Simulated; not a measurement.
## YTe: the effect of functional

YTe:

```
Te Y
1.0
     0.00000    3.04000    3.04000
     3.04000    0.00000    3.04000
     3.04000    3.04000    0.00000
Te Y
1 1
Direct
  0.00000 0.00000 0.00000
  0.50000 0.50000 0.50000
```

Alike in all runs:

| Quantity | Value |
| --- | --- |
| Program | unnamed code |
| Task | band structure |
| Potentials or basis | all-electron LAPW, scalar-relativistic |
| Basis error allowed | 0.001 eV/atom |
| k mesh | 8 × 8 × 8 |
| Occupations | fermi-dirac, width 0.05 eV |
| Spin | no spin polarisation |

```csv
functional,cutoff,pressure (GPa)
PBEsol,188 eV (chosen from the basis error),0.1
LDA,187 eV (chosen from the basis error),-1.7
r2SCAN,188 eV (chosen from the basis error),?
```

What does the run with functional r2SCAN give?

Pressure 3.1 GPa.

Timing: 3 timed runs behind this (inputs of 2 atoms) took 12 to 17 s of wall time each, on one thread of Arm Neoverse V2. The hosts were shared, so the times are rough. The program was a development build.
